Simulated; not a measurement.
A crystal relaxed with r2SCAN has space group P-3m1 (No. 164) and a = 4.817 Å, c = 7.988 Å.

| atom | site | x | y | z |
| --- | --- | --- | --- | --- |
| Sr | 1a | 0.0000 | 0.0000 | 0.0000 |
| Xx | 2d | 0.6667 | 0.3333 | 0.3746 |
| Bi | 2d | 0.6667 | 0.3333 | 0.7456 |

The r2SCAN gap is direct at Γ: 1.10 eV. With HSE06 the gap is 1.06 eV and direct, at Γ. Meshes: r2SCAN 6×6×4, HSE06 6×6×2.

Question: Which element is Xx?
A. Hg
B. Zn
C. Cd
D. Mg

Answer: D. Xx is Mg: a 5-atom cell of SrMg2Bi2 (P-3m1) from a materials database. Sr has 6 Bi at 3.44 Å; Mg has 4 Bi at 2.94–2.96 Å; Bi has 4 Mg at 2.94–2.96 Å and 3 Sr at 3.44 Å.

(Simulation; spin polarisation is off.)

Spin-orbit coupling is left out; in compounds of Pb, Bi, Tl or Hg it can lower a gap by up to about 1 eV, split its edges or invert the bands.

The meshes of the hybrids are coarse, so their gaps aren't converged to the digits shown.

Run times: 7 timed runs behind this (inputs of 5 atoms) needed 5 s to 3 min of wall time each (median 19 s), on 4 threads of Arm Neoverse N1. The hosts were shared, so the times are rough. The program was a development build.
